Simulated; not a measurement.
**Au: the effect of functional**

The system is Au.

```
Au
1.0
     2.95688    0.00000    0.00000
    -1.47844    2.56073    0.00000
     0.00000    0.00000    4.97571
Au
2
Direct
  0.66667 0.33333 0.25000
  0.33333 0.66667 0.75000
```

This isn't the form of Au at room conditions, which is fcc.

The cell isn't the ideal one: volume scaled by 1.06.

Alike in all runs:

```yaml
Program: an electronic-structure code
Task: single point
Potentials_or_basis: all-electron LAPW, scalar-relativistic
Cutoff: 234 eV (chosen from the basis error)
Basis_error_allowed: 0.001 eV/atom
k_mesh: 11 × 11 × 6
Occupations: fermi-dirac, width 0.05 eV
Spin: no spin polarisation
```

Problem. One run gave: pressure -16.9 GPa. Which functional did it use?
A. r2SCAN
B. LDA
C. PBEsol

Solution. B.

```csv
functional,pressure (GPa)
LDA,-16.9
PBEsol,-13.0
r2SCAN,-8.7
```

Wall-clock times with 2 atoms in the input: PBEsol single point, 36 s; LDA single point, 37 s; r2SCAN single point, 51 s. They ran on one thread of Intel Xeon at 2.7 GHz. Each time covers all that its run computed. The hosts were shared, and the program was a development build.
